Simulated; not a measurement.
F interstitial in BP

Computed with DFT PBE, scalar-relativistic, plane waves, PAW. Run with 420 eV cutoff, 2×2×2 k-mesh, shifted by half a step, Gaussian smearing of 0.01 eV, collinear spin in charge 0 alone.

Host crystal, relaxed:

```cif
data_structure
_symmetry_space_group_name_H-M 'P 1'
_symmetry_Int_Tables_number 1
_cell_length_a 3.2161
_cell_length_b 3.2161
_cell_length_c 3.2161
_cell_angle_alpha 60.000
_cell_angle_beta 60.000
_cell_angle_gamma 60.000
_cell_volume 23.52
loop_
_atom_site_label
_atom_site_type_symbol
_atom_site_fract_x
_atom_site_fract_y
_atom_site_fract_z
_atom_site_occupancy
B1 B 0.00000 0.00000 0.00000 1
P1 P 0.25000 0.25000 0.25000 1
```

Supercell of 32 atoms, rows in host cell vectors: 1 1 -3; 1 1 1; 1 -3 1. Atoms relax at the host's cell from a start displaced at random by 0.06 Å near the defect, so other minima may exist. The cell is small, so energies carry finite-size errors of tenths of an eV. The host's Kohn–Sham gap is 1.25 eV. Atoms are taken from and returned to the elements' standard states. Charged cells are corrected for image charges with the computed static dielectric tensor (mean 9.3) and aligned with the host's potential at far atoms (alignment terms reach 0.41 eV; the program doubts the alignment in some charges, where it is up to 0.41 eV). No band-filling term is added, and the Fermi level counts from the host's valence band top.

Defect: F interstitial set at (0.500, 0.500, 0.500) of the host cell. Before relaxation its nearest neighbours are 4 P at 1.97 Å, 6 B at 2.27 Å.

| charge | E_f at the valence band top (eV) | over the neutral state (eV) | moment (μB) | largest move (Å) | atoms near the site |
| --- | --- | --- | --- | --- | --- |
| 0 | 3.34 | 0.00 | 0.50 | 0.13 | 1 P at 1.88 Å, 2 P at 2.08 Å, 1 P at 2.12 Å, 2 B at 2.30 Å, 1 B at 2.32 Å, 1 B at 2.38 Å, 2 B at 2.40 Å |
| -1 | 2.71 | -0.64 | 0.00 | 0.07 | 4 P at 2.04 Å, 6 B at 2.35 Å |

Among the charges computed the stable one is -1 at the valence band top and stays so across the gap. In charge 0 the extra carrier would gain by moving to a band edge of the host, so it isn't bound in the gap. In charge 0 the cell has partly filled bands: a level of the defect may be part filled, the carrier may sit in the host's bands, or levels may cross between the k points, so transitions that involve it are doubtful. Other sites of the defect weren't tried. Fractional moments come from partly filled bands of the small cell.

Cost: 6 of the runs behind this (inputs of 2 to 33 atoms) took 0.82 s to 5.1 min of wall time each (median 4.7 s), on 1 to 8 threads of Arm Neoverse V2 (where recorded). Among them: PBE single point (32 atoms), 1.7 s on 4 threads; PBE relaxation (2 runs, 33 atoms), 29 s to 5.1 min each on 4 threads. Launch command of the longest: `dft run input.yaml --threads 4 --pin off --max-ram 10240MiB --backend cpu --events-out ev --progress --plain --runs-dir out`. Each time covers all that its run computed. Some machines were shared, so the times are rough. The program was a development build.
